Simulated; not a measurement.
## ZrO2: energy along a strain

ZrO2, Fm-3m, a = 5.064 Å. This isn't the usual stable structure of the compound. The program: PBEsol, PAW, 420 eV, Γ-centred 8×8×8 mesh on 3 atoms, Gaussian smearing 0.05 eV; no spin polarisation. Cell vectors (Å): 0.000 2.532 2.532; 2.532 0.000 2.532; 2.532 2.532 0.000. The cell is strained by x per cent times the pattern (1 1 0 0 0 0) in the order xx yy zz yz xz xy (engineering shears), with fractional coordinates held. y is the free energy over the start, V0 = 10.823 Å³/atom. Points with a strain past 8.5 % were computed too (5) and aren't used here.

```tsv
x (%)	y (meV/atom)
-7.50	?
-3.75	67.95
0.00	0.00
3.75	57.44
7.50	211.29
```

Q: Fit y = c2 x² + c3 x³ to the other rows, get the stiffness along the pattern, and predict the missing energy.

A: Least squares on the rows shown. y = 4.4672 x² − 0.094933 x³. The clamped-ion stiffness p·C·p = 2 × 44.67 eV × 160.2 / 10.823 Å³ = 1322 GPa. At x = -7.50 the fit asked for gives 291.33 meV/atom. The run gave 297.40 meV/atom, so the fit is 6.07 meV/atom too low, 2 % of the span of the series, against an rms of 0.23 meV/atom on the fitted rows. The row lies outside the fitted range. With a term in x⁴ added, a fit to the same known rows (none to spare) predicts 295.37 meV/atom, so most of the miss is curvature that the known rows already hold.

Time and hardware: 10 of the runs behind this (PBEsol single point; inputs of 3 atoms) took 1.1 to 2.6 s of wall time each (median 2.1 s), on one thread (processor not recorded). The program was a development build.
